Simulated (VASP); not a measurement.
Input of a VASP 6.6.1 run:

INCAR

```
ALGO     = Fast           # electronic algorithm
EDIFF    = 1E-7           # SCF threshold, eV
ENCUT    = 520            # plane-wave cutoff, eV
GGA      = PS             # functional
ISIF     = 2              # what is computed and relaxed
ISMEAR   = 0              # smearing method
LASPH    = T              # aspherical terms in the spheres
LCHARG   = T              # write CHGCAR
LELF     = T              # ELF
LREAL    = F              # projectors in reciprocal space
LVHAR    = T            
LWAVE    = F              # write WAVECAR
NBANDS   = 26             # bands
NELM     = 100            # most SCF steps
PREC     = Accurate       # precision mode
SIGMA    = 0.05           # smearing width, eV
```

KPOINTS

```
k-points
0
Gamma
  9 9 9
```

Contents of POSCAR:

```
GaP
1.0
    1.9430151755      1.1218003346      6.4308101003
   -1.9430151755      1.1218003346      6.4308101003
    0.0000000000     -2.2436006692      6.4308101003
Ga P
2 2
Direct
    0.4353720000      0.4353720000      0.4353720000
    0.5646280000      0.5646280000      0.5646280000
    0.0528535424      0.0528535424      0.0528535424
    0.9380755424      0.9380755424      0.9380755424
```

Potentials or basis: VASP PAW PBE potentials, release 64 (Ga_d, P).

The run is started by

```sh
$ cat potpaw_PBE.64/Ga_d/POTCAR potpaw_PBE.64/P/POTCAR > POTCAR
$ mpirun -np 1 vasp_std > vasp.out
```

Task: Estimate the band gap on the k mesh.

Result: 0.79 eV, indirect (least direct gap 0.92 eV).

Task: What does it give for the pressure?

Result: -2.8 GPa.

Forces on the atoms (eV/Å):
```
Ga   0.000  0.000 -0.462
Ga   0.000  0.000 -0.518
P    0.000  0.000  0.585
P    0.000  0.000  0.395
```

Caveat: the PAW data sets were made with another functional, which shifts forces and pressure a little; an odd mesh through Γ misses points on the zone boundary, where band edges often lie.

Time and hardware: the PBEsol single point behind this (4 atoms in its input) took 5.3 min (wall time) on one MPI rank of Intel Xeon 6975P-C (Granite Rapids). The host was shared with other jobs.
